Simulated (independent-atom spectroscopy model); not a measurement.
BaAgBi: electron backscattering and penetration

Material: BaAgBi, density 7.815 g/cm³ (from a cell in the Crystallography Open Database). Simulated by single-scattering Monte Carlo in a thick homogeneous target (6000 tracks per energy, so values carry statistical noise): Dirac partial-wave elastic cross sections of free atoms and continuous slowing down by the Joy-Luo formula, without straggling or secondary electrons. Tracks are followed down to 3 % of the beam energy or 100 eV, whichever is larger.

Beam tilt 60° from the normal.

```csv
beam (keV),backscatter coefficient,mean exit energy / beam energy,depth holding 99 % of tracks (nm),median deposition depth (nm),radius holding 90 % of exits (nm)
3,0.58,0.77,69,16,39
5,0.58,0.79,140,33,79
50,0.61,0.84,5000,1400,2700
```

Run: 1.6 s of CPU time on 1 thread of Intel(R) Xeon(R) Processor @ 2.60GHz (shared host), peak memory 0.87 GiB.
